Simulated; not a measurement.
# EuAl2Ge2 (P-3m1): other levels of theory at one geometry

The task here is to estimate one member of a computed series from the others.

Program: an electronic-structure code. Level of theory: DFT at several levels, plane waves, PAW. These are calculated values, not measurements.

2 further runs of the same task are left out: 2 that didn't finish. Runs told in other sessions of the task aren't counted.

## The system as given

It takes space group P-3m1 (No. 164, trigonal). The conventional cell has a = 4.254 Å, b = 4.254 Å, c = 7.328 Å, α = 90.00°, β = 90.00°, γ = 120.00°. Eu (site symmetry -3m) has 6 Ge at 3.14 Å in its first shell of neighbours. Al (site symmetry 3m) is surrounded by 4 Ge at 2.57 to 2.64 Å. Ge (site symmetry 3m) is surrounded by 4 Al at 2.57 to 2.64 Å and 3 Eu at 3.14 Å.

Structure file:

```
Eu Al Ge
1.0
     4.25372    0.00000    0.00000
    -2.12686    3.68383    0.00000
     0.00000    0.00000    7.32774
Eu Al Ge
1 2 2
Direct
  0.00000 0.00000 0.00000
  0.33333 0.66667 0.62761
  0.66667 0.33333 0.37239
  0.33333 0.66667 0.26726
  0.66667 0.33333 0.73274
```

An earlier run at PBE+U (U_eff = 6 eV on Eu 4f) left this cell at 22.965 Å³/atom and 0.00 GPa (8×8×4 mesh), no gap, spin moments in the atoms' spheres Eu 6.90 μB.

Levels to run: PBE+U with U = 5 eV on Eu 4f; PBE+U with U = 7 eV on Eu 4f; PBE+U+SOC with U = 6 eV on Eu 4f, moments along [001]; HSE06; PBE+U+SOC with U = 6 eV on Eu 4f, moments along [111]. Hardware: 4 threads of Intel Xeon Platinum 8488C (Sapphire Rapids), shared host.

Set-up of the first run:

Contents of input.yaml:

```yaml
crystal:
  lattice:
    - [4.2537236016, 0.0, 0.0]
    - [-2.1268618008, 3.6838326996, 0.0]
    - [0.0, 0.0, 7.3277417259]
  atoms:
    - { symbol: Eu, position: [0.0, 0.0, 0.0], spin: 7.59 }
    - { symbol: Al, position: [0.3333333333, 0.6666666667, 0.6276069882] }
    - { symbol: Al, position: [0.6666666667, 0.3333333333, 0.3723930118] }
    - { symbol: Ge, position: [0.3333333333, 0.6666666667, 0.2672599064] }
    - { symbol: Ge, position: [0.6666666667, 0.3333333333, 0.7327400936] }
basis:
  ecutwfc: 420
  ecutrho_ratio: 4
kpoints:
  mp_grid: { grid: [8, 8, 4] }
hamiltonian:
  xc: pbe
  hubbard: { sites: [{ species: Eu, l: f, u_eff: 5.0 }] }
scf:
  occupations: { method: gaussian, width: 0.05 }
  lower_state_search: "off"
output:
  forces: true
  stress: true
  eigenvalues: true
  populations: true
  hubbard: { sites: [{ species: Eu, l: f }] }
  dos: { projected: true, de: 0.02 }
magnetization:
  spin_polarized: true
checkpoint:
  read: start.run
  write: ck
  compress: false
  write_wavefunctions: false
  write_every: 100000
```

start.run holds the state of a PBE+U run on this cell.

Command:

```sh
$ dft run input.yaml --threads 4 --pin off --max-ram 7168MiB --backend cpu --events-out ev --progress --plain --runs-dir out
```

Steps of the session up to this table: PBE+U with U = 5 eV on Eu 4f; PBE+U with U = 7 eV on Eu 4f; Seeding on a coarse mesh: PBE+U+SOC with U = 6 eV on Eu 4f, moments along [001]; PBE+U+SOC with U = 6 eV on Eu 4f, moments along [001]; HSE06; Seeding on a coarse mesh: PBE+U+SOC with U = 6 eV on Eu 4f, moments along [111]; PBE+U+SOC with U = 6 eV on Eu 4f, moments along [111].

One table of the session follows, with a row left open; its other results are not shown here.

```
                                                level  pressure (GPa)  largest spin moment (μB)
                         PBE+U with U = 6 eV on Eu 4f             0.0                      6.90
                         PBE+U with U = 5 eV on Eu 4f            -0.1                      6.89
                         PBE+U with U = 7 eV on Eu 4f               ?                         ?
PBE+U+SOC with U = 6 eV on Eu 4f, moments along [001]            -0.1                      6.85
PBE+U+SOC with U = 6 eV on Eu 4f, moments along [111]            -0.1                      6.85
                                                HSE06            -1.0                      6.92
```

**Question.** Estimate the row for PBE+U with U = 7 eV on Eu 4f.

As computed: pressure (GPa): 0.1; largest spin moment (μB): 6.91. In the column «pressure (GPa)» it is the highest.

The pressure runs from -1.0 GPa (HSE06) to 0.1 GPa (PBE+U with U = 7 eV on Eu 4f); a negative pressure means that level wants a smaller cell, a positive one a larger cell. The runs with HSE06 read the same PAW datasets as PBE, not ones made for them. Runs that start from the base's state can stay on it, so another U may have a lower state that wasn't reached. Total energies of different levels have different zeros and can't be compared.

Limits of these values: Warnings in the runs' records: filled band counts differ across k points, stress scf threshold loose, stability check not made, stress exchange threshold loose.

Cost: 8 timed runs behind this (inputs of 5 atoms) needed 4.1 s to 2.2 min of wall time each (median 27 s), on 4 threads of Intel Xeon Platinum 8488C (Sapphire Rapids). Of these: PBE+U single point (2 runs), 4.1 to 5.4 s each; PBE+U single point with spin-orbit coupling (4 runs), 18 s to 2.2 min each; HSE06 single point, 2 min. This isn't a like-for-like benchmark. The machines were shared, so the times are rough. The program was a development build.
